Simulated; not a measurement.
## A run on Li2Cr2O7

```yaml
crystal:
  lattice:
    - [7.043944, -3.806006, 0.0]
    - [7.043944, 3.806006, 0.0]
    - [-1.260892, 0.0, 5.794968]
  atoms:
    - { symbol: Li, position: [0.895932, 0.757037, 0.107073] }
    - { symbol: Li, position: [0.757037, 0.895932, 0.607073] }
    - { symbol: Li, position: [0.242963, 0.104068, 0.392927] }
    - { symbol: Li, position: [0.104068, 0.242963, 0.892927] }
    - { symbol: Cr, position: [0.575431, 0.195959, 0.122312] }
    - { symbol: Cr, position: [0.195959, 0.575431, 0.622312] }
    - { symbol: Cr, position: [0.804041, 0.424569, 0.377688] }
    - { symbol: Cr, position: [0.424569, 0.804041, 0.877688] }
    - { symbol: O, position: [0.09043, 0.698626, 0.394092] }
    - { symbol: O, position: [0.698626, 0.09043, 0.894092] }
    - { symbol: O, position: [0.676598, 0.025821, 0.307034] }
    - { symbol: O, position: [0.025821, 0.676598, 0.807034] }
    - { symbol: O, position: [0.338554, 0.27708, 0.052011] }
    - { symbol: O, position: [0.27708, 0.338554, 0.552011] }
    - { symbol: O, position: [0.72292, 0.661446, 0.447989] }
    - { symbol: O, position: [0.661446, 0.72292, 0.947989] }
    - { symbol: O, position: [0.974179, 0.323402, 0.192966] }
    - { symbol: O, position: [0.323402, 0.974179, 0.692966] }
    - { symbol: O, position: [0.301374, 0.90957, 0.105908] }
    - { symbol: O, position: [0.90957, 0.301374, 0.605908] }
    - { symbol: O, position: [0.595888, 0.404112, 0.25] }
    - { symbol: O, position: [0.404112, 0.595888, 0.75] }
kpoints:
  mp_grid: { grid: [4, 4, 4] }
scf:
  occupations: { method: fermi_dirac, width: 0.3 }
  n_extra_bands: 0
  max_iter: 75
hamiltonian:
  xc: pbe
  pseudopotentials: { kind: paw }
output:
  forces: true
  stress: true
  populations: true
  efg:
    quadrupole_moments_barn: { Li: -0.0401, Cr: -0.15, O: -0.02558 }
    contact_densities: true
```

```sh
dft run input.yaml --threads 1 --pin off --max-ram 2560MiB --backend cpu --events-out ev --progress --plain --runs-dir out
```

(1) Does this calculation finish, and if not, why?

Answers

(1) The input was rejected before any iteration. The input holds no extra empty bands under a smearing of 0.3 eV. The program says:

```
Error: inconsistent input (scf.n_extra_bands, scf.occupations.method): n_bands = 76 leaves no empty band above the 76 bands per channel that the deck's 152 electrons occupy, and the occupations search for the Fermi level (a smearing at a finite width, or tetrahedra): a level found among occupied bands alone can fill a metal as an insulator; raise scf.n_extra_bands until at least 77 bands are solved (omitted, it auto-derives to 106) (see scf.n_extra_bands in the input reference)
```

Against a sound input the change was `scf.n_extra_bands`: not typed → 0; `scf.occupations`: {method: fermi_dirac, width: 0.02} → {method: fermi_dirac, width: 0.3}; `scf.max_iter`: not typed → 75.

With the sound settings the run converges and gives V_zz (10²¹ V/m²) Li 0.19 (η 0.39), Cr 2.95 (η 0.51), O9 -4.00 (η 0.65), O11 -4.10 (η 0.68), O13 -3.85 (η 0.90), O21 5.98 (η 0.37); a site carries the number of its first atom in the input. The largest force is 0.6 eV/Å, so the atoms aren't at the calculated equilibrium and relaxing them would move these values. With these PAW files V_zz is typically within 2 to 3 % of all-electron values, but misses above 10 % occur on Li.
